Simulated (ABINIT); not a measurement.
# SrFeO3 (Pm-3m) in ABINIT: equation of state with PBEsol

Aim: the equation of state of SrFeO3 with PBEsol.

Everything below comes from runs of ABINIT 10.8.3 (patched build). Logs are shortened: lines on timing, memory, paths and dates and some standing lists are left out, and cuts for length are marked. The log counts tension as positive stress, the text compression.

## Step 1: The crystal as given

The structure is cubic, space group Pm-3m (No. 221). Conventional cell: a = 3.829 Å, b = 3.829 Å, c = 3.829 Å, α = 90.00°, β = 90.00°, γ = 90.00°. Sr (site symmetry m-3m) has 12 O at 2.71 Å as nearest neighbours. Around Fe (site symmetry m-3m) lie 6 O at 1.91 Å. O (site symmetry 4/mmm) is surrounded by 2 Fe at 1.91 Å.

The cell is a database's computed one.

## Step 2: Equation of state, PBEsol, collinear spin, ferromagnetic start

run.abi

```
ndtset 7
scalecart1 3*0.9795861087
scalecart2 3*0.9864848297
scalecart3 3*0.9932883884
scalecart4 3*1.0000000000
scalecart5 3*1.0066227096
scalecart6 3*1.0131594038
scalecart7 3*1.0196128224

pp_dirpath "./"
pseudos "Sr.GGA_PBE-JTH.xml, Fe.GGA_PBE-JTH.xml, O.GGA_PBE-JTH.xml"

acell 3*1.0 Angstrom
rprim
     3.8288137933     0.0000000000     0.0000000000
     0.0000000000     3.8288137933     0.0000000000
     0.0000000000     0.0000000000     3.8288137933
ntypat 3
znucl 38 26 8
natom 5
typat 1 2 3 3 3
xred
     0.0000000000     0.0000000000     0.0000000000
     0.5000000000     0.5000000000     0.5000000000
     0.5000000000     0.5000000000     0.0000000000
     0.5000000000     0.0000000000     0.5000000000
     0.0000000000     0.5000000000     0.5000000000

ecut 26.0
pawecutdg 48.0
pawxcdev 0

kptopt 1
ngkpt 5 5 5
nshiftk 1
shiftk 0.0 0.0 0.0

ixc -116133

nband 28
occopt 3
tsmear 0.05 eV

nsppol 2
spinat
     0.0000000000     0.0000000000     0.0000000000
     0.0000000000     0.0000000000     3.0000000000
     0.0000000000     0.0000000000     0.0000000000
     0.0000000000     0.0000000000     0.0000000000
     0.0000000000     0.0000000000     0.0000000000

nstep 100
tolvrs 1.0e-9

iomode 3
prtwf 0
prtden 0
prteig 0
prtebands 0
enunit 1
```

Potentials or basis: JTH PAW PBE v2.0.

Launch:

```
mpirun --bind-to none -np 4 abinit run.abi > log 2>&1
```

run.abo:

```text
.Version 10.8.3 of ABINIT
 DATASET    1 : space group Pm -3 m (#221); Bravais cP (primitive cubic)
================================================================================
 Values of the parameters that define the memory need for DATASET  1.
     intxc =       0    ionmov =       0      iscf =      17    lmnmax =      18
     lnmax =       6     mgfft =      36  mpssoang =       3    mqgrid =    3001
     natom =       5  nloc_mem =       2    nspden =       2   nspinor =       1
    nsppol =       2      nsym =      48    n1xccc =       1    ntypat =       3
    occopt =       3   xclevel =       2
       mpw =        2272          nfft =       46656          nkpt =          10
Pmy_natom=         2
 PAW method is used; the additional fine FFT grid is defined by:
   mgfftf=        48    nfftf =    110592
================================================================================
================================================================================
[... 77 lines left out ...]
================================================================================
 Values of the parameters that define the memory need for DATASET  7.
     intxc =       0    ionmov =       0      iscf =      17    lmnmax =      18
     lnmax =       6     mgfft =      36  mpssoang =       3    mqgrid =    3001
     natom =       5  nloc_mem =       2    nspden =       2   nspinor =       1
    nsppol =       2      nsym =      48    n1xccc =       1    ntypat =       3
    occopt =       3   xclevel =       2
       mpw =        2558          nfft =       46656          nkpt =          10
Pmy_natom=         2
 PAW method is used; the additional fine FFT grid is defined by:
   mgfftf=        48    nfftf =    110592
================================================================================
================================================================================

--------------------------------------------------------------------------------
------------- Echo of variables that govern the present computation ------------
--------------------------------------------------------------------------------
 -outvars: echo values of preprocessed input variables --------
            acell      1.8897261259E+00  1.8897261259E+00  1.8897261259E+00 Bohr
              amu      8.76200000E+01  5.58470000E+01  1.59994000E+01
             ecut      2.60000000E+01 Hartree
           enunit           1
              ixc     -116133
           jdtset        1    2    3    4    5    6    7
         kptrlatt        5    0    0      0    5    0      0    0    5
          kptrlen1     3.54385330E+01
          kptrlen2     3.56881083E+01
          kptrlen3     3.59342410E+01
          kptrlen4     3.61770473E+01
          kptrlen5     3.64166374E+01
          kptrlen6     3.66531157E+01
          kptrlen7     3.68865813E+01
            natom           5
            nband          28
           ndtset           7
            ngfft          36      36      36
          ngfftdg          48      48      48
             nkpt          10
           nspden           2
           nsppol           2
            nstep         100
             nsym          48
           ntypat           3
           occopt           3
        pawecutdg      4.80000000E+01 Hartree
         pawxcdev           0
           prtden           0
        prtebands           0
           prteig           0
            prtwf           0
            rprim1     3.7506528047E+00  0.0000000000E+00  0.0000000000E+00
                       0.0000000000E+00  3.7506528047E+00  0.0000000000E+00
                       0.0000000000E+00  0.0000000000E+00  3.7506528047E+00
            rprim2     3.7770667228E+00  0.0000000000E+00  0.0000000000E+00
                       0.0000000000E+00  3.7770667228E+00  0.0000000000E+00
                       0.0000000000E+00  0.0000000000E+00  3.7770667228E+00
            rprim3     3.8031162822E+00  0.0000000000E+00  0.0000000000E+00
                       0.0000000000E+00  3.8031162822E+00  0.0000000000E+00
                       0.0000000000E+00  0.0000000000E+00  3.8031162822E+00
            rprim4     3.8288137933E+00  0.0000000000E+00  0.0000000000E+00
                       0.0000000000E+00  3.8288137933E+00  0.0000000000E+00
                       0.0000000000E+00  0.0000000000E+00  3.8288137933E+00
            rprim5     3.8541709152E+00  0.0000000000E+00  0.0000000000E+00
                       0.0000000000E+00  3.8541709152E+00  0.0000000000E+00
                       0.0000000000E+00  0.0000000000E+00  3.8541709152E+00
            rprim6     3.8791987001E+00  0.0000000000E+00  0.0000000000E+00
                       0.0000000000E+00  3.8791987001E+00  0.0000000000E+00
                       0.0000000000E+00  0.0000000000E+00  3.8791987001E+00
            rprim7     3.9039076382E+00  0.0000000000E+00  0.0000000000E+00
                       0.0000000000E+00  3.9039076382E+00  0.0000000000E+00
[... 70 lines left out ...]
                       0.0000000000E+00  3.6416637361E+00  3.6416637361E+00
            xcart6     0.0000000000E+00  0.0000000000E+00  0.0000000000E+00
                       3.6653115656E+00  3.6653115656E+00  3.6653115656E+00
                       3.6653115656E+00  3.6653115656E+00  0.0000000000E+00
                       3.6653115656E+00  0.0000000000E+00  3.6653115656E+00
                       0.0000000000E+00  3.6653115656E+00  3.6653115656E+00
            xcart7     0.0000000000E+00  0.0000000000E+00  0.0000000000E+00
                       3.6886581285E+00  3.6886581285E+00  3.6886581285E+00
                       3.6886581285E+00  3.6886581285E+00  0.0000000000E+00
                       3.6886581285E+00  0.0000000000E+00  3.6886581285E+00
                       0.0000000000E+00  3.6886581285E+00  3.6886581285E+00
             xred      0.0000000000E+00  0.0000000000E+00  0.0000000000E+00
                       5.0000000000E-01  5.0000000000E-01  5.0000000000E-01
                       5.0000000000E-01  5.0000000000E-01  0.0000000000E+00
                       5.0000000000E-01  0.0000000000E+00  5.0000000000E-01
                       0.0000000000E+00  5.0000000000E-01  5.0000000000E-01
            znucl       38.00000   26.00000    8.00000

================================================================================

 chkinp: Checking input parameters for consistency, jdtset=   1.

 chkinp: Checking input parameters for consistency, jdtset=   2.
[... 31 lines left out ...]
 getcut: wavevector=  0.0000  0.0000  0.0000  ngfft=  36  36  36
         ecut(hartree)=     26.000   => boxcut(ratio)=   2.21281

 getcut : COMMENT -
  Note that boxcut > 2.2 ; recall that boxcut=Gcut(box)/Gcut(sphere) = 2
  is sufficient for exact treatment of convolution.
  Such a large boxcut is a waste : you could raise ecut
  e.g. ecut=   31.827557 Hartrees makes boxcut=2

 Fine grid specifications (used for densities):

 getcut: wavevector=  0.0000  0.0000  0.0000  ngfft=  48  48  48
         ecut(hartree)=     48.000   => boxcut(ratio)=   2.17145

--- Pseudopotential description ------------------------------------------------
- pspini: atom type   1  psp file is ./Sr.GGA_PBE-JTH.xml
 Pseudopotential format is: paw10
 basis_size (lnmax)=  6 (lmn_size= 18), orbitals=   0   0   1   1   2   2
 Spheres core radius: rc_sph= 2.20669967
 Shapefunction is SIN type: shapef(r)=[sin(pi*r/rshp)/(pi*r/rshp)]**2
 Radius for shape functions =  1.70850426
 Compensation charge density is not taken into account in XC energy/potential

- pspini: atom type   2  psp file is ./Fe.GGA_PBE-JTH.xml
 Pseudopotential format is: paw10
 basis_size (lnmax)=  6 (lmn_size= 18), orbitals=   0   0   1   1   2   2
 Spheres core radius: rc_sph= 2.11531574
 Shapefunction is SIN type: shapef(r)=[sin(pi*r/rshp)/(pi*r/rshp)]**2
 Radius for shape functions =  1.80687083
 Compensation charge density is not taken into account in XC energy/potential

- pspini: atom type   3  psp file is ./O.GGA_PBE-JTH.xml
 Pseudopotential format is: paw10
 basis_size (lnmax)=  4 (lmn_size=  8), orbitals=   0   0   1   1
 Spheres core radius: rc_sph= 1.41465230
 Shapefunction is SIN type: shapef(r)=[sin(pi*r/rshp)/(pi*r/rshp)]**2
 Radius for shape functions =  1.20231231
 Compensation charge density is not taken into account in XC energy/potential

   2.99970671E+03                                ecore*ucvol(ha*bohr**3)
--------------------------------------------------------------------------------

================================================================================

--- !BeginCycle
iteration_state: {dtset: 1, }
solver: {iscf: 17, nstep: 100, nline: 4, wfoptalg: 10, }
tolerances: {tolvrs: 1.00E-09, }
...
[... 1556 lines left out ...]
-Cartesian components of stress tensor (GPa)         [Pressure= -1.2580E+01 GPa]
- sigma(1 1)=  1.25797208E+01  sigma(3 2)=  0.00000000E+00
- sigma(2 2)=  1.25797208E+01  sigma(3 1)=  0.00000000E+00
- sigma(3 3)=  1.25797208E+01  sigma(2 1)=  0.00000000E+00

== END DATASET(S) ==============================================================
================================================================================

 -outvars: echo values of variables after computation  --------
            acell      1.8897261259E+00  1.8897261259E+00  1.8897261259E+00 Bohr
           etotal1    -2.0382383724E+02
           etotal2    -2.0382432480E+02
           etotal3    -2.0382382761E+02
           etotal4    -2.0382246443E+02
           etotal5    -2.0382034889E+02
           etotal6    -2.0381769509E+02
           etotal7    -2.0381478133E+02
            fcart1    -0.0000000000E+00 -0.0000000000E+00 -0.0000000000E+00
                      -0.0000000000E+00 -0.0000000000E+00 -0.0000000000E+00
                      -0.0000000000E+00 -0.0000000000E+00 -0.0000000000E+00
                      -0.0000000000E+00 -0.0000000000E+00 -0.0000000000E+00
                      -0.0000000000E+00 -0.0000000000E+00 -0.0000000000E+00
            fcart2    -0.0000000000E+00 -0.0000000000E+00 -0.0000000000E+00
                      -0.0000000000E+00 -0.0000000000E+00 -0.0000000000E+00
                      -0.0000000000E+00 -0.0000000000E+00 -0.0000000000E+00
                      -0.0000000000E+00 -0.0000000000E+00 -0.0000000000E+00
                      -0.0000000000E+00 -0.0000000000E+00 -0.0000000000E+00
[... 80 lines left out ...]
           xangst5     0.0000000000E+00  0.0000000000E+00  0.0000000000E+00
                       1.9270854576E+00  1.9270854576E+00  1.9270854576E+00
                       1.9270854576E+00  1.9270854576E+00  0.0000000000E+00
                       1.9270854576E+00  0.0000000000E+00  1.9270854576E+00
                       0.0000000000E+00  1.9270854576E+00  1.9270854576E+00
           xangst6     0.0000000000E+00  0.0000000000E+00  0.0000000000E+00
                       1.9395993500E+00  1.9395993500E+00  1.9395993500E+00
                       1.9395993500E+00  1.9395993500E+00  0.0000000000E+00
                       1.9395993500E+00  0.0000000000E+00  1.9395993500E+00
                       0.0000000000E+00  1.9395993500E+00  1.9395993500E+00
           xangst7     0.0000000000E+00  0.0000000000E+00  0.0000000000E+00
                       1.9519538191E+00  1.9519538191E+00  1.9519538191E+00
                       1.9519538191E+00  1.9519538191E+00  0.0000000000E+00
                       1.9519538191E+00  0.0000000000E+00  1.9519538191E+00
                       0.0000000000E+00  1.9519538191E+00  1.9519538191E+00
             xred      0.0000000000E+00  0.0000000000E+00  0.0000000000E+00
                       5.0000000000E-01  5.0000000000E-01  5.0000000000E-01
                       5.0000000000E-01  5.0000000000E-01  0.0000000000E+00
                       5.0000000000E-01  0.0000000000E+00  5.0000000000E-01
                       0.0000000000E+00  5.0000000000E-01  5.0000000000E-01
 Calculation completed.
```

Wall time 8.1 min (4 MPI ranks of Intel Xeon Platinum 8259CL at 2.50GHz (Skylake/Cascade Lake), shared host); peak memory 0.72 GiB.

Results:

```
Equilibrium volume : 10.77 Å³/atom (rough: see the caveat)
Bulk modulus       : 202 GPa (rough)
```

Energy against volume, from the lowest point:
```tsv
volume (Å³/atom)	energy (meV/atom)
10.552	2.65
10.777	0.00
11.001	2.71
11.226	10.12
11.450	21.64
11.675	36.08
11.899	51.94
```

Caveat: pressures at fixed basis lie under the slope of the energies; the fit is doubtful: noisy points or a state that changes with volume; the PAW data sets were made with another functional, which shifts forces and pressure a little.
